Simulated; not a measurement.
# Calculated gradients around a point defect for ZnS with Br replacing S

Defect: Br replacing S, cell charge +1, 32 atoms; a supercell of ZnS (space group P6_3mc) built from an entry of the Crystallography Open Database (COD), with the ions relaxed around the defect (PBE).

Space group P3m1 (No. 156); a = 7.6454, c = 12.5200 Å, γ = 120.00°.

| site | Wyckoff | site symmetry | x | y | z |
| --- | --- | --- | --- | --- | --- |
| Zn1 | 3d | .m. | 0.8329 | 0.6659 | 0.9977 |
| Zn3 | 1b | 3m. | 0.3333 | 0.6667 | 0.9993 |
| Zn5 | 3d | .m. | 0.8166 | 0.6331 | 0.5085 |
| Zn7 | 1b | 3m. | 0.3333 | 0.6667 | 0.5050 |
| Zn9 | 1a | 3m. | 0.0000 | 0.0000 | 0.2238 |
| Zn10 | 3d | .m. | 0.0021 | 0.5011 | 0.2475 |
| Zn13 | 3d | .m. | 0.1677 | 0.8323 | 0.7522 |
| Zn16 | 1c | 3m. | 0.6667 | 0.3333 | 0.7538 |
| S17 | 3d | .m. | 0.8312 | 0.6623 | 0.1857 |
| S19 | 1b | 3m. | 0.3333 | 0.6667 | 0.1869 |
| S21 | 3d | .m. | 0.8335 | 0.6669 | 0.6899 |
| S23 | 1b | 3m. | 0.3333 | 0.6667 | 0.6889 |
| Br | 1a | 3m. | 0.0000 | 0.0000 | 0.4360 |
| S26 | 3d | .m. | 0.0036 | 0.5018 | 0.4361 |
| S29 | 3d | .m. | 0.1667 | 0.8333 | 0.9383 |
| S32 | 1c | 3m. | 0.6667 | 0.3333 | 0.9383 |

One atom of each set is listed.

Level of theory: DFT, PBE, plane waves and PAW, scalar-relativistic, 420 eV cutoff, Γ-centred 3×3×2 k-points, Fermi–Dirac smearing 0.01 eV, cell charge +1.

C_Q = eQV_zz/h, which is 24.18 MHz for Q = 1 b and V_zz = 10²¹ V/m²; η = (V_xx − V_yy)/V_zz.

Moments used: Q(79Br) = 308.7 mb; Q(67Zn) = 122.0 mb; Q(33S) = -69.40 mb.

The last gradient column comes from a run on the pure host: its own cell of 8 atoms at the same lattice, PBE, 10×10×3 k-points, ions relaxed with PBE. Small differences can come from the two k-meshes.

Task: List the sites by distance from the defect with their parameters.

Result: The run is not spin-polarised.

| site | atoms alike | distance (Å) | to the next image (Å) | V_zz (10²¹ V/m²) | η | C_Q (MHz) | V_zz (η) in the pure host |
| --- | --- | --- | --- | --- | --- | --- | --- |
| Br | 1 | 0.00 | 7.65 | -0.99 | 0.00 | -7.36 | S 0.18 (0.00) |
| Zn5 | 3 | 2.59 | 5.75 | 8.41 | 0.12 | 24.8 | 0.15 (0.00) |
| Zn9 | 1 | 2.66 | 8.09 | 9.78 | 0.00 | 28.8 | -0.007 (0.00) |
| S26 | 3 | 3.82 | 3.82 | 1.70 | 0.32 | -2.85 | 0.18 (0.00) |
| S17 | 3 | 3.85 | 6.61 | 1.46 | 0.46 | -2.44 | 0.11 (0.00) |
| S21 | 3 | 3.87 | 6.65 | 1.72 | 0.10 | -2.89 | 0.11 (0.00) |
| Zn3 | 1 | 7.03 | 7.03 | 0.69 | 0.00 | 2.03 | 0.15 (0.00) |
| S32 | 1 | 7.64 | 7.64 | 0.28 | 0.00 | -0.471 | 0.18 (0.00) |

The nearest sites are listed, then the nearest (where missing) and the farthest of each element: 8 of 16 sites, with |V_zz| up to 1.50 on the others.

Against the pure host, among the host's own atoms, the gradient tensor moves most on Zn9 at 2.66 Å, by 9.79 along its most changed direction (V_zz from -0.007 to 9.78); on S32, the farthest listed (7.64 Å), it moves by 0.10. On Zn5, S26 and S17 the largest value lies along another axis than in the host, so the two V_zz can't be compared directly.

The impurity has 4 Zn at 2.59–2.66 Å.

The defect repeats with the cell of 32 atoms, so it feels its images. S26, Zn3 and S32 lie about as near to a second image as to the first, so V_zz and η there (zeros too) aren't those beside a lone defect. The relaxation keeps the site symmetry 3m of the start, so the impurity can move only along its axis; a start off the site could end lower. A uniform background compensates the cell's charge.

Timing: of two timed runs behind this (inputs of 8 to 32 atoms), the shorter took 65 s of wall time and the longer 6.6 min, on one thread of Arm Neoverse N1 or Arm Neoverse V1. Launch command: `dft run input.yaml --threads 1 --pin off --max-ram 3072MiB --backend cpu --events-out ev --progress --plain --runs-dir out`. The machines were shared, and the program was a development build.
